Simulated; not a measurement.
Clean, relaxed (001) surface of MoS2, space group R3m (No. 160) (top face towards +c; held atoms: 1, 2, 3, 4):

```yaml
crystal:
  lattice:
    - [6.30590, 0.00000, 0.00000]
    - [-3.15295, 5.46107, 0.00000]
    - [0.00000, 0.00000, 19.12723]
  atoms:
    - { symbol: S, position: [0.66667, 0.33333, 0.41825] }
    - { symbol: S, position: [0.66667, 0.83333, 0.41825] }
    - { symbol: S, position: [0.16667, 0.33333, 0.41825] }
    - { symbol: S, position: [0.16667, 0.83333, 0.41825] }
    - { symbol: Mo, position: [0.33333, 0.16667, 0.50023] }
    - { symbol: Mo, position: [0.33333, 0.66667, 0.50023] }
    - { symbol: Mo, position: [0.83333, 0.16667, 0.50023] }
    - { symbol: Mo, position: [0.83333, 0.66667, 0.50023] }
    - { symbol: S, position: [0.66667, 0.33333, 0.58221] }
    - { symbol: S, position: [0.66667, 0.83333, 0.58221] }
    - { symbol: S, position: [0.16667, 0.33333, 0.58221] }
    - { symbol: S, position: [0.16667, 0.83333, 0.58221] }
```

Theory: DFT PBE+D3(BJ), scalar-relativistic, plane waves, PAW. Plane waves to 420 eV, a k mesh through Γ of 3×3×1 on the computed 15-atom cell and Gaussian smearing (0.05 eV); no spin polarisation. The cell repeats along c with a dipole correction in the vacuum.

H2O is put on the top face, one molecule per 34.4 Å², and relaxed from 2 starts; the cell is lengthened along c to keep the vacuum. E_ads is per molecule, from the clean relaxed slab and the free relaxed molecule; negative means bound; no zero-point or thermal terms, forces under 0.04 eV/Å, and the free molecule is spin-polarised where open-shell. Heights count from the highest slab atom. Δp counts per cell along +c.

```json
{"start": "random tilt, lowest atom H over a hollow S-S-S site", "E_ads (eV)": "-0.17", "molecule": "whole", "lowest atom's height (Å)": "2.37", "shortest contact": "H–S 2.56 Å", "Δp (e·Å)": "-0.053"}
{"start": "upright, lowest atom H over a top S site", "E_ads (eV)": "-0.17", "molecule": "whole", "lowest atom's height (Å)": "2.37", "shortest contact": "H–S 2.51 Å", "Δp (e·Å)": "-0.032"}
```

Each end is the local minimum that its start leads to.

Wall-clock times, where recorded: PBE+D3(BJ) single point (3 runs, 3 to 15 atoms), 1.2 to 5.4 s each on 4 threads; PBE+D3(BJ) cell relaxation (3 atoms), 31 s on one thread; PBE+D3(BJ) relaxation (3 runs, 12 to 15 atoms), 11 s to 2.1 min each on 4 threads. They ran on Arm Neoverse V1 or Intel Xeon 6975P-C (Granite Rapids). Launch command of the longest: `dft run input.yaml --threads 4 --pin off --max-ram 10240MiB --backend cpu --events-out ev --progress --plain --runs-dir out`. The times give a sense of scale, and aren't a controlled comparison. The hosts were shared, and the program was a development build.
